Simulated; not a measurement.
All cells below were computed with PBE (plane-wave PAW, no spin polarisation, atoms fixed as given).

Task: Rank them by pressure, from most stretched to most compressed.
A.
CdF2 (420 eV, 8×8×8 mesh on the cell that ran, as a rule the primitive one, fermi-dirac 0.1 eV)
```cif
data_structure
_symmetry_space_group_name_H-M 'Fm-3m'
_symmetry_Int_Tables_number 225
_cell_length_a 5.6581
_cell_length_b 5.6581
_cell_length_c 5.6581
_cell_angle_alpha 90.000
_cell_angle_beta 90.000
_cell_angle_gamma 90.000
_cell_volume 181.14
loop_
_atom_site_label
_atom_site_type_symbol
_atom_site_symmetry_multiplicity
_atom_site_Wyckoff_symbol
_atom_site_fract_x
_atom_site_fract_y
_atom_site_fract_z
_atom_site_occupancy
Cd1 Cd 4 a 0.00000 0.00000 0.00000 1
F1 F 8 c 0.25000 0.75000 0.75000 1
```
B.
P (420 eV, 14×14×14 mesh on the cell that ran, as a rule the primitive one, fermi-dirac 0.1 eV)
```
P
1.0
     0.00000    2.11288    2.11288
     2.11288    0.00000    2.11288
     2.11288    2.11288    0.00000
P
1
Direct
  0.00000 0.00000 0.00000
```
C.
Th (420 eV, 12×12×12 mesh on the cell that ran, as a rule the primitive one, fermi-dirac 0.1 eV)
```
Th
1.0
    -2.03731    2.03731    2.03731
     2.03731   -2.03731    2.03731
     2.03731    2.03731   -2.03731
Th
1
Cartesian
  0.0000 0.0000 0.0000
```

Result: B (-14.4 GPa), A (-7.1 GPa), C (-2.1 GPa).

Origins: CdF2, a known structure type with other elements, at an estimated volume; Th, a database entry at a rescaled volume; P, a known structure type with other elements, at an estimated volume. Caveats for one or more cells: many states at the Fermi level without spin polarisation, so a magnetic state may lie lower.

Cost: 3 timed runs behind this took 2.8 to 14 s of wall time each, on one thread (processor not recorded). The program was a development build.
